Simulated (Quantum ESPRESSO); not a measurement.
# HgS (F-43m) in Quantum ESPRESSO: further runs, part 2 of 2

Quantum ESPRESSO 7.5.

### Step 4. Single point, PBE, non-collinear spin, zero start, spin-orbit coupling

scf.in reads:

```
&CONTROL
  calculation = 'scf'
  prefix = 'pwscf'
  outdir = './tmp'
  pseudo_dir = './pseudo'
/
&SYSTEM
  ibrav = 0
  nat = 2
  ntyp = 2
  ecutwfc = 66
  nbnd = 40
  occupations = 'smearing'
  smearing = 'fd'
  degauss = 0.00367493
  noncolin = .true.
  lspinorb = .true.
  force_symmorphic = .true.
/
&ELECTRONS
  conv_thr = 4d-10
  electron_maxstep = 120
  mixing_beta = 0.5
/
ATOMIC_SPECIES
Hg   200.5920 Hg.upf
S     32.0600 S.upf
CELL_PARAMETERS angstrom
   0.0000000000    2.9258500000    2.9258500000
   2.9258500000    0.0000000000    2.9258500000
   2.9258500000    2.9258500000    0.0000000000
ATOMIC_POSITIONS crystal
Hg     0.0000000000    0.0000000000    0.0000000000
S      0.7500000000    0.7500000000    0.7500000000
K_POINTS automatic
8 8 8 0 0 0
```

nscf.in reads:

```
&CONTROL
  calculation = 'nscf'
  prefix = 'pwscf'
  outdir = './tmp'
  pseudo_dir = './pseudo'
/
&SYSTEM
  ibrav = 0
  nat = 2
  ntyp = 2
  ecutwfc = 66
  nbnd = 226
  occupations = 'smearing'
  smearing = 'fd'
  degauss = 0.00367493
  noncolin = .true.
  lspinorb = .true.
  force_symmorphic = .true.
/
&ELECTRONS
  conv_thr = 1d-08
  diago_full_acc = .true.
  diago_thr_init = 1d-06
/
ATOMIC_SPECIES
Hg   200.5920 Hg.upf
S     32.0600 S.upf
CELL_PARAMETERS angstrom
   0.0000000000    2.9258500000    2.9258500000
   2.9258500000    0.0000000000    2.9258500000
   2.9258500000    2.9258500000    0.0000000000
ATOMIC_POSITIONS crystal
Hg     0.0000000000    0.0000000000    0.0000000000
S      0.7500000000    0.7500000000    0.7500000000
K_POINTS automatic
4 4 4 0 0 0
```

Potentials or basis: PseudoDojo 0.4 FR PBE standard.

On the command line:

```console
> OMP_NUM_THREADS=1 pw.x -in scf.in > scf.out
> OMP_NUM_THREADS=1 pw.x -in nscf.in > nscf.out
```

scf.out:

```text
This program is part of the open-source Quantum ESPRESSO suite
     for quantum simulation of materials; please cite
[... 9 lines left out ...]
     --------------------
     sticks:   dense  smooth     PW     G-vecs:    dense   smooth      PW
     Sum        1111    1111    313                24357    24357    3839

     Using Slab Decomposition

     bravais-lattice index     =            0
     lattice parameter (alat)  =       7.8193  a.u.
     unit-cell volume          =     338.0514 (a.u.)^3
     number of atoms/cell      =            2
     number of atomic types    =            2
     number of electrons       =        26.00
     number of Kohn-Sham states=           40
     kinetic-energy cutoff     =      66.0000  Ry
     charge density cutoff     =     264.0000  Ry
     scf convergence threshold =      4.0E-10
     mixing beta               =       0.5000
     number of iterations used =            8  plain     mixing
[... 385 lines left out ...]
     6.4952   6.7753  11.7783  11.8003  13.6615  13.8706  14.3887  14.9549
    16.7773  16.8817  17.7012  18.2621  19.7441  19.8978  21.5640  21.7439

          k =-0.7071 0.1768-0.0000 (  3062 PWs)   bands (ev):

  -105.7516-105.7516 -67.7453 -67.7453 -49.4854 -49.4852 -49.4848 -49.4848
    -4.2510  -4.2358   0.7343   0.8675   1.0155   1.4071   2.0680   2.2437
     2.4730   2.8467   3.0944   3.3068   3.4893   3.5023   5.6051   5.8485
     5.8925   6.1774  11.8539  11.8663  12.3657  12.4782  16.4066  16.4767
    16.6422  16.9198  18.6268  18.7150  20.3961  20.5160  21.0598  21.0798

          k =-0.7071 0.3536 0.0000 (  3052 PWs)   bands (ev):

  -105.7516-105.7516 -67.7453 -67.7453 -49.4853 -49.4851 -49.4850 -49.4849
    -4.2549  -4.2335   0.8142   0.8546   0.9540   1.4475   2.1349   2.4681
     2.4802   2.8166   2.8613   3.2910   3.4585   3.5296   5.3338   5.6311
     5.8761   6.2246  12.1429  12.1847  13.5539  13.6958  14.5951  15.3756
    16.1570  16.3160  18.7801  18.8522  20.8354  20.9430  20.9701  21.0469

     the Fermi energy is     8.4276 ev

!    total energy              =    -355.81577098 Ry
     estimated scf accuracy    <          3.2E-10 Ry
     smearing contrib. (-TS)   =      -0.00004127 Ry
     internal energy E=F+TS    =    -355.81572972 Ry

     The total energy is F=E-TS. E is the sum of the following terms:
     one-electron contribution =    -201.70998840 Ry
     hartree contribution      =     105.79134372 Ry
     xc contribution           =     -61.71996208 Ry
     ewald contribution        =    -198.17712296 Ry

     convergence has been achieved in   9 iterations

=------------------------------------------------------------------------------=
   JOB DONE.
=------------------------------------------------------------------------------=
```

It took 4.4 min on 1 thread of Arm Neoverse V2, shared host; peak memory 0.21 GiB.

Results:

```yaml
Band_gap_on_the_k_mesh_mean-field_level: 0.11 eV, direct
```

Caveat: the k mesh is coarse (spacing up to 0.46 Å⁻¹), so the values aren't converged.

### Step 5. Single point, PBE

Changes to scf.in since step 4:

```diff
@@ -10,4 +10,4 @@
   ntyp = 2
-  ecutwfc = 66
-  nbnd = 40
+  ecutwfc = 70
+  nbnd = 20
   occupations = 'smearing'
@@ -15,4 +15,2 @@
   degauss = 0.00367493
-  noncolin = .true.
-  lspinorb = .true.
   force_symmorphic = .true.
@@ -25,4 +23,4 @@
 ATOMIC_SPECIES
-Hg   200.5920 Hg.upf
-S     32.0600 S.upf
+Hg   200.5920 Hg_ONCV_PBE-1.2.upf
+S     32.0600 S_ONCV_PBE-1.2.upf
 CELL_PARAMETERS angstrom
```

Changes to nscf.in since step 4:

```diff
@@ -10,4 +10,4 @@
   ntyp = 2
-  ecutwfc = 66
-  nbnd = 226
+  ecutwfc = 70
+  nbnd = 113
   occupations = 'smearing'
@@ -15,4 +15,2 @@
   degauss = 0.00367493
-  noncolin = .true.
-  lspinorb = .true.
   force_symmorphic = .true.
@@ -25,4 +23,4 @@
 ATOMIC_SPECIES
-Hg   200.5920 Hg.upf
-S     32.0600 S.upf
+Hg   200.5920 Hg_ONCV_PBE-1.2.upf
+S     32.0600 S_ONCV_PBE-1.2.upf
 CELL_PARAMETERS angstrom
```

Potentials or basis: SG15 PBE 1.2.

On the command line:

```console
> OMP_NUM_THREADS=1 pw.x -in scf.in > scf.out
> OMP_NUM_THREADS=1 pw.x -in nscf.in > nscf.out
```

Wall time 86 s (1 thread of Arm Neoverse V1, shared host); peak memory 0.08 GiB.

The run converged. Its results:

| Property | Result |
| --- | --- |
| Band gap on the k mesh, mean-field level | none (metal or under the smearing width) |

Levels at points of the mesh, in eV from the Fermi level:
```tsv
k point	band 9	band 10	band 11	band 12	band 13	band 14	band 15	band 16	band 17	band 18
(0.00, 0.00, 0.00)	-6.21	-6.21	-0.49	-0.03	-0.03	-0.03	6.01	6.01	6.01	9.92
(0.00, 0.00, -0.50)	-6.14	-5.81	-5.55	-1.01	-1.01	1.57	6.75	6.75	6.89	10.13
(0.00, -0.50, -0.50)	-6.05	-5.78	-4.89	-2.37	-2.37	3.21	3.41	8.49	10.23	10.23
```

Caveat: the k mesh is coarse (spacing up to 0.46 Å⁻¹), so the values aren't converged.

### Step 6. The runs side by side

```csv
potentials or basis,spin,cutoff (eV),gap on the mesh (eV)
PseudoDojo 0.4.1 SR PBE standard,off,898,none
PseudoDojo 0.4 FR PBE standard,"non-collinear, zero start, SOC",898,0.11
SG15 PBE 1.2,off,952,none
```

Alike in all rows: task single point; level PBE; cell as given; k mesh 4 × 4 × 4; smearing fermi-dirac 0.05 eV; the mesh is coarse, so values aren't converged.

Caveats: all runs use coarse meshes.

Absolute energies hang on the potentials; compare differences alone.
